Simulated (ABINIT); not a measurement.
## AlAs in ABINIT: the effect of functional

AlAs:

```xyz
4
Lattice="4.0024 0.0000 0.0000 -2.0012 3.4662 0.0000 0.0000 0.0000 6.5778" Properties=species:S:1:pos:R:3 pbc="T T T"
As    2.0012    1.1554    5.7577
As    0.0000    2.3108    2.4688
Al    2.0012    1.1554    3.2934
Al    0.0000    2.3108    0.0045
```

Measurements of this composition are mostly on another form, of space group No. 216.

Alike in all runs:

| Property | Result |
| --- | --- |
| Program | ABINIT 10.8.3 (patched build) |
| Task | band structure |
| k mesh | 8 × 8 × 4 |
| Occupations | fermi-dirac, width 0.05 eV |
| Spin | no spin polarisation |

Task: One run gave: gap on the mesh 1.66 eV; pressure 0.2 GPa. Which functional did it use?
A. LDA
B. PBEsol
C. r2SCAN

Result: B.

| functional | potentials or basis | cutoff | gap on the mesh (eV) | pressure (GPa) |
| --- | --- | --- | --- | --- |
| LDA | JTH PAW LDA v2.0 | 408 eV | 1.66 | -1.8 |
| PBEsol | JTH PAW PBE v2.0 | 408 eV | 1.66 | 0.2 |
| r2SCAN | JTH PAW PBE v2.0 | 490 eV | 2.12 | 0.1 |

Caveats: the PAW data sets were made with another functional, which shifts forces and pressure a little (some runs).

Wall-clock times with 4 atoms in the input: LDA band structure, 2.1 min; PBEsol band structure, 2.3 min; r2SCAN band structure, 7.5 min. They ran on one thread of Arm Neoverse V1. Launch command: `abinit run.abi > log 2>&1`. Each time covers all that its run computed. The hosts were shared with other jobs.
